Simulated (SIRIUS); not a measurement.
# NbRu (P4/mmm) in SIRIUS: reference runs

Reference runs on NbRu: the cell as given and a disturbed copy.

Program: SIRIUS 7.10.0. These are calculated values, not measurements. Logs are shortened: lines on timing, memory, paths and dates and some standing lists are left out, and cuts for length are marked. The log counts tension as positive stress, the text compression.

## Step 1: Starting point

It takes space group P4/mmm (No. 123, tetragonal). The conventional cell has a = 3.000 Å, b = 3.000 Å, c = 3.380 Å, α = 90.00°, β = 90.00°, γ = 90.00°. Around Ru (site symmetry 4/mmm) lie 8 Nb at 2.71 Å and 4 Ru at 3.00 Å. Nb (site symmetry 4/mmm) has 8 Ru at 2.71 Å and 4 Nb at 3.00 Å as nearest neighbours.

## Step 2: Single point, PBE

sirius.json

```json
{
  "control": {
    "processing_unit": "cpu",
    "verbosity": 2,
    "num_bands_to_print": 23,
    "print_forces": true,
    "print_stress": true
  },
  "parameters": {
    "electronic_structure_method": "pseudopotential",
    "xc_functionals": ["XC_GGA_X_PBE", "XC_GGA_C_PBE"],
    "gk_cutoff": 9.2,
    "pw_cutoff": 18.4,
    "ngridk": [9, 9, 8],
    "shiftk": [0, 0, 0],
    "smearing": "fermi_dirac",
    "smearing_width": 0.0018374661,
    "num_bands": 23,
    "num_mag_dims": 0,
    "num_dft_iter": 100,
    "energy_tol": 1e-08,
    "density_tol": 1e-06
  },
  "iterative_solver": {
    "type": "davidson",
    "min_tolerance": 1e-10
  },
  "mixer": {
    "type": "anderson",
    "beta": 0.7,
    "max_history": 8
  },
  "settings": {
    "tol_ne": 1e-10
  },
  "unit_cell": {
    "lattice_vectors": [
      [5.669178373877, 0.0, 0.0],
      [0.0, 5.669178373877, 0.0],
      [0.0, 0.0, 6.387274301235]
    ],
    "atom_coordinate_units": "lattice",
    "atom_types": ["Ru", "Nb"],
    "atom_files": {
      "Nb": "Nb.json",
      "Ru": "Ru.json"
    },
    "atoms": {
      "Ru": [
        [0.5, 0.5, 0.5]
      ],
      "Nb": [
        [0.0, 0.0, 0.0]
      ]
    }
  }
}
```

Potentials or basis: PseudoDojo 0.4.1 PBE standard (scalar relativistic).

The run is started by

```sh
> upf_to_json Nb.upf
> upf_to_json Ru.upf
> OMP_NUM_THREADS=1 sirius.scf --input=sirius.json --output=out.json --task=0
```

Output:

```text
[info] SIRIUS version : 7.10.0
[info] number of MPI ranks           : 1
[info] MPI grid                      : 1 1
[info] maximum number of OMP threads : 1
[fft] FFT context for density and potential
[fft] =====================================
[fft]   comm size                             : 1
[fft]   plane wave cutoff                     : 18.4
[fft]   grid size                             : 36 36 40   total : 51840
[fft]   grid limits                           : -17 18   -17 18   -19 20
[fft]   number of G-vectors within the cutoff : 10789
[fft]   local number of G-vectors             : 10789
[fft]   number of G-shells                    : 1625
[fft] FFT context for coarse grid
[fft] =====================================
[fft]   comm size                             : 1
[fft]   plane wave cutoff                     : 18.4
[fft]   grid size                             : 36 36 40   total : 51840
[fft]   grid limits                           : -17 18   -17 18   -19 20
[fft]   number of G-vectors within the cutoff : 10789
[fft]   local number of G-vectors             : 10789
[fft]   number of G-shells                    : 1625
[unit cell] lattice vectors
[unit cell]   a1 :       5.6691783739      0.0000000000      0.0000000000
[unit cell]   a2 :       0.0000000000      5.6691783739      0.0000000000
[unit cell]   a3 :       0.0000000000      0.0000000000      6.3872743012
[unit cell] reciprocal lattice vectors
[unit cell]   b1 :       1.1083061588      0.0000000000      0.0000000000
[unit cell]   b2 :       0.0000000000      1.1083061588      0.0000000000
[unit cell]   b3 :       0.0000000000      0.0000000000      0.9837036913
[unit cell] unit cell volume :       205.28433533 [a.u.^3]
[unit cell] 1/sqrt(omega)    :         0.06979464
[unit cell] MT volume        :         0.00000000 ( 0.00%)
[unit cell] IT volume        :       205.28433533 (100.00%)
[unit cell] number of atom types : 2
[unit cell] type id : 0 symbol : Ru mt_radius :  15.830000 num_atoms : 1
[unit cell] type id : 1 symbol : Nb mt_radius :  16.790000 num_atoms : 1
[unit cell] total number of atoms : 2
[unit cell] number of symmetry classes : 2
[unit cell] number of PAW atoms : 0
[unit cell] atom id  type id  class id             position                      vector_field
[unit cell] ------------------------------------------------------------------------------------------
[unit cell]      0        0        0      0.50000   0.50000   0.50000      0.00000   0.00000   0.00000
[unit cell]      1        1        1      0.00000   0.00000   0.00000      0.00000   0.00000   0.00000
[unit cell] atom id         position (Cartesian, a.u.)
[unit cell] ---------------------------------------------
[unit cell]      0       2.834589    2.834589    3.193637
[unit cell]      1       0.000000    0.000000    0.000000
[unit cell] class id : 0 atom id : 0
[unit cell] class id : 1 atom id : 1
[unit cell] minimum bond length:     5.125340
[unit cell] total number of pseudo wave-functions: 20
[sym] space group number   : 123
[sym] international symbol : P4/mmm
[sym] Hall symbol          : -P 4 2
[sym] space group transformation matrix :
[sym]   1.0000  0.0000  0.0000
[sym]   0.0000  1.0000  0.0000
[sym]   0.0000  0.0000  1.0000
[sym] space group origin shift :
[sym]   0.0000  0.0000  0.0000
[sym] number of space group operations  : 16
[sym] number of magnetic group operations : 16
[sym] metric tensor error: 0.0000e+00
[sym] rotation matrix error: 0.0000e+00
[sym] symmetry operations
[... list of symmetry operations ...]
[atom type] label          : Ru
[atom type] --------------------------------------------------------------------------------
[atom type] symbol         : Ru
[atom type] name           :
[atom type] zn             : 16
[atom type] mass           : 0
[atom type] mt_radius      : 15.83
[... 208 lines left out ...]
[diagonalize] iterative solver tolerance (occupied, empty): 0.000148345 0.000148345
[... 101 lines left out ...]
[find] Free energy (E-TS)             :    -163.37864758 (Ha),    -326.75729517 (Ry)
[find] band gap (eV)                  :       0.00000000
[find] Efermi                         :       0.80525741
[find] iteration : 15, RMS : 7.315997568827e-09, energy difference : -1.324451659457e-11
[find] Hartree energy of density residual : 2.236227252981e-14
[find] | SCF iteration  16 out of 100|
[diagonalize] iterative solver tolerance (occupied, empty): 3.67515e-10 3.67515e-10
[diagonalize] average number of iterations: 1.96
[find] Total energy                   :    -163.37771821 (Ha),    -326.75543643 (Ry)
[find] Free energy (E-TS)             :    -163.37864758 (Ha),    -326.75729517 (Ry)
[find] band gap (eV)                  :       0.00000000
[find] Efermi                         :       0.80525740
[find] iteration : 16, RMS : 8.785619186383e-09, energy difference : 4.620517302101e-10
[find] Hartree energy of density residual : 4.140626048324e-14
[find] bands are converged : true
[find] iterative solver converged : false
[find] +------------------------------+
[find] | SCF iteration  17 out of 100|
[find] +------------------------------+
[diagonalize] iterative solver tolerance (occupied, empty): 1.83758e-10 1.83758e-10
[diagonalize] average number of iterations: 2.37333
[diagonalize] Lowest band energies
[diagonalize] ik:    0   -1.873028   -1.226490   -0.772294   -0.768020   -0.768020   -0.343659   -0.336454   -0.336454    0.530052    0.587024    0.596998    0.717883    0.717883    0.755456    0.814245    0.868245    0.945768    0.953098    0.953098    1.061885    1.177593    1.177593    1.319813
[diagonalize] ik:    1   -1.872962   -1.226258   -0.772163   -0.768773   -0.767922   -0.343600   -0.339409   -0.336318    0.541052    0.593805    0.605488    0.715668    0.721784    0.752434    0.816015    0.862600    0.911846    0.922803    0.945503    1.113424    1.146307    1.212513    1.339328
[diagonalize] ik:    2   -1.872794   -1.225669   -0.771831   -0.770667   -0.767673   -0.346742   -0.343452   -0.335973    0.571326    0.611017    0.629694    0.711378    0.732797    0.745718    0.804647    0.852524    0.864135    0.878978    0.925426    1.082748    1.203166    1.291929    1.377286
[diagonalize] ik:    3   -1.872602   -1.224996   -0.772800   -0.771453   -0.767389   -0.354837   -0.343286   -0.335580    0.612878    0.636292    0.658263    0.709578    0.739895    0.748285    0.770412    0.804394    0.840194    0.881487    0.900097    1.028417    1.300601    1.363558    1.389028
[diagonalize] ik:    4   -1.872477   -1.224556   -0.774179   -0.771206   -0.767204   -0.359991   -0.343178   -0.335323    0.650630    0.663923    0.673179    0.711698    0.734432    0.737451    0.761489    0.775379    0.817658    0.880710    0.885961    1.011458    1.339839    1.388138    1.393278
[diagonalize] ...
[diagonalize] ik:   70   -1.872265   -1.223475   -0.773290   -0.773005   -0.770155   -0.352184   -0.348781   -0.344480    0.644954    0.646918    0.680426    0.682857    0.725544    0.747552    0.784962    0.843617    0.857655    0.899551    1.034950    1.039740    1.214667    1.246923    1.304182
[diagonalize] ik:   71   -1.872146   -1.222939   -0.774618   -0.773258   -0.769949   -0.356716   -0.348126   -0.344180    0.635375    0.639919    0.672846    0.674194    0.767899    0.767969    0.782369    0.836901    0.864314    0.934339    1.054059    1.054576    1.176908    1.201859    1.301663
[diagonalize] ik:   72   -1.872084   -1.222686   -0.773003   -0.772730   -0.772443   -0.352326   -0.351515   -0.348371    0.658957    0.662278    0.686555    0.691270    0.707898    0.724719    0.787377    0.837709    0.898578    0.899124    1.080242    1.085402    1.177311    1.263013    1.275153
[diagonalize] ik:   73   -1.871966   -1.222169   -0.774158   -0.772817   -0.772318   -0.356651   -0.351762   -0.348106    0.664294    0.665625    0.676714    0.678657    0.726766    0.733536    0.788740    0.832835    0.900021    0.938736    1.113633    1.116276    1.142107    1.199181    1.276973
[diagonalize] ik:   74   -1.871848   -1.221664   -0.773877   -0.773833   -0.772528   -0.356666   -0.356540   -0.348095    0.668583    0.674219    0.688388    0.699648    0.708572    0.711142    0.793390    0.828269    0.920142    0.958118    1.109626    1.157625    1.180865    1.201034    1.245914
[find] Charges and magnetic moments
[find] --------------------------------------------------------------------------------
[find] total charge          : 29.000000
[find] Energy
[find] --------------------------------------------------------------------------------
[find] valence_eval_sum               :      -3.94192221
[find] <rho|V^{XC}>                   :     -23.96870376
[find] <rho|E^{XC}>                   :     -30.18680169
[find] <mag|B^{XC}>                   :       0.00000000
[find] <rho|V^{H}>                    :      45.52247636
[find] one-electron contribution      :     -25.49569480 (Ha),     -50.99138961 (Ry)
[find] hartree contribution           :      22.76123818
[find] xc contribution                :     -30.18680169
[find] ewald contribution             :    -130.45645993
[find] PAW contribution               :       0.00000000
[find] smearing (-TS)                 :      -0.00092937
[find] SCF correction                 :       0.00000002
[find] Total energy                   :    -163.37771821 (Ha),    -326.75543643 (Ry)
[find] Free energy (E-TS)             :    -163.37864758 (Ha),    -326.75729517 (Ry)
[find] band gap (eV)                  :       0.00000000
[find] Efermi                         :       0.80525740
[find] iteration : 17, RMS : 1.931192527251e-09, energy difference : -2.570459400886e-10
[find] Hartree energy of density residual : 2.748122189183e-15
[find] bands are converged : true
[find] iterative solver converged : true
[find] converged after 18 SCF iterations!
[find] Charges and magnetic moments
[find] --------------------------------------------------------------------------------
[find] total charge          : 29.000000
[find] Energy
[find] --------------------------------------------------------------------------------
[find] valence_eval_sum               :      -3.94192221
[find] <rho|V^{XC}>                   :     -23.96870376
[find] <rho|E^{XC}>                   :     -30.18680169
[find] <mag|B^{XC}>                   :       0.00000000
[find] <rho|V^{H}>                    :      45.52247636
[find] one-electron contribution      :     -25.49569480 (Ha),     -50.99138961 (Ry)
[find] hartree contribution           :      22.76123818
[find] xc contribution                :     -30.18680169
[find] ewald contribution             :    -130.45645993
[find] PAW contribution               :       0.00000000
[find] smearing (-TS)                 :      -0.00092937
[find] SCF correction                 :       0.00000002
[find] Total energy                   :    -163.37771821 (Ha),    -326.75543643 (Ry)
[find] Free energy (E-TS)             :    -163.37864758 (Ha),    -326.75729517 (Ry)
[find] band gap (eV)                  :       0.00000000
[find] Efermi                         :       0.80525740
[ground_state] === stress tensor components [kbar] ===
[ground_state] === stress_kin ===
[ground_state] -48607.020488    0.000000    0.000000
[ground_state]     0.000000-48607.020488    0.000000
[ground_state]     0.000000    0.000000-48635.369365
[ground_state] === stress_har ===
[ground_state] -11102.381083    0.000000   -0.000000
[ground_state]     0.000000-11102.381083    0.000000
[ground_state]    -0.000000    0.000000-10416.268477
[ground_state] === stress_ewald ===
[ground_state] 62095.642502    0.000000   -0.000000
[ground_state]     0.00000062095.642502    0.000000
[ground_state]    -0.000000    0.00000062776.758800
[ground_state] === stress_vloc ===
[ground_state] 17574.227888    0.000000   -0.000000
[ground_state]     0.00000017574.227888    0.000000
[ground_state]    -0.000000    0.00000016181.506981
[ground_state] === stress_xc ===
[ground_state] -8530.756259    0.000000    0.000000
[ground_state]     0.000000-8530.756259    0.000000
[ground_state]     0.000000    0.000000-8531.778011
[ground_state] === stress_core ===
[ground_state] 19392.616252    0.000000    0.000000
[ground_state]     0.00000019392.616252    0.000000
[ground_state]     0.000000    0.00000019385.843023
[ground_state] === stress_nonloc ===
[ground_state] -30962.832224    0.000000    0.000000
[ground_state]     0.000000-30962.832224    0.000000
[ground_state]     0.000000    0.000000-30880.751198
[ground_state] === stress_us_nl ===
[ground_state] -30962.832224    0.000000    0.000000
[ground_state]     0.000000-30962.832224    0.000000
[ground_state]     0.000000    0.000000-30880.751198
[ground_state] === stress_total ===
[ground_state]  -140.503412    0.000000    0.000000
[ground_state]     0.000000 -140.503412    0.000000
[ground_state]     0.000000    0.000000 -120.058248
[ground_state] ==== total Forces in Ha/bohr =====
[ground_state] atom:    0, force:       0.0000000      0.0000000      0.0000000
[ground_state] atom:    1, force:       0.0000000      0.0000000      0.0000000
[ground_state] ==== ultrasoft contribution from Qij =====
[ground_state] atom:    0, force:       0.0000000      0.0000000      0.0000000
[ground_state] atom:    1, force:       0.0000000      0.0000000      0.0000000
[ground_state] ==== non-local contribution from Beta-projector =====
[ground_state] atom:    0, force:       0.0000000      0.0000000      0.0000000
[ground_state] atom:    1, force:       0.0000000      0.0000000      0.0000000
[ground_state] ==== contribution from local potential =====
[ground_state] atom:    0, force:       0.0000000      0.0000000      0.0000000
[ground_state] atom:    1, force:       0.0000000      0.0000000      0.0000000
[ground_state] ==== contribution from core density =====
[ground_state] atom:    0, force:       0.0000000      0.0000000      0.0000000
[ground_state] atom:    1, force:       0.0000000      0.0000000      0.0000000
[ground_state] ==== Ewald forces from ions =====
[ground_state] atom:    0, force:       0.0000000      0.0000000      0.0000000
[ground_state] atom:    1, force:       0.0000000      0.0000000      0.0000000
[~DFT_ground_state] local op. applied: 61660
[~DFT_ground_state] evp. work count: 9873.21
[~DFT_ground_state] number of iterative solver steps: 3480
```

Wall time 97 s (1 thread of Arm Neoverse V2, shared host); peak memory 0.51 GiB.

Results:

```
Free energy            : -4445.7595 eV
Pressure               : 13.4 GPa
Band gap on the k mesh : none (metal or under the smearing width)
```

## Step 3: Single point, PBE (atoms moved at random, drawn with an rms of 0.05 Å)

sirius.json, as its differences from that of step 2:

```diff
@@ -37,6 +37,7 @@
     "lattice_vectors": [
-      [5.669178373877, 0.0, 0.0],
-      [0.0, 5.669178373877, 0.0],
-      [0.0, 0.0, 6.387274301235]
+      [1.0, 0.0, 0.0],
+      [0.0, 1.0, 0.0],
+      [0.0, 0.0, 1.126666666667]
     ],
+    "lattice_vectors_scale": 5.6691783739,
     "atom_coordinate_units": "lattice",
@@ -49,6 +50,6 @@
       "Ru": [
-        [0.5, 0.5, 0.5]
+        [0.497611, 0.511628, 0.510259]
       ],
       "Nb": [
-        [0.0, 0.0, 0.0]
+        [-0.011789, -0.003151, -0.009431]
       ]
```

Potentials or basis: PseudoDojo 0.4.1 PBE standard (scalar relativistic).

The run is started by

```sh
> upf_to_json Nb.upf
> upf_to_json Ru.upf
> OMP_NUM_THREADS=1 sirius.scf --input=sirius.json --output=out.json --task=0
```

Run time: 7.1 min. Hardware: 1 thread of Arm Neoverse V2, shared host; peak memory 1.8 GiB.

The run converged. Its results:

| Property | Result |
| --- | --- |
| Free energy | -4445.7411 eV |
| Pressure | 14.0 GPa |
| Largest force | 0.419 eV/Å |
| Band gap on the k mesh | none (metal or under the smearing width) |

Forces on the atoms (eV/Å):
```
Ru  -0.152 -0.236 -0.311
Nb   0.152  0.236  0.311
```

Stress tensor (GPa, compression positive):
```
14.79  0.05  0.04
 0.05 14.56  0.07
 0.04  0.07 12.50
```
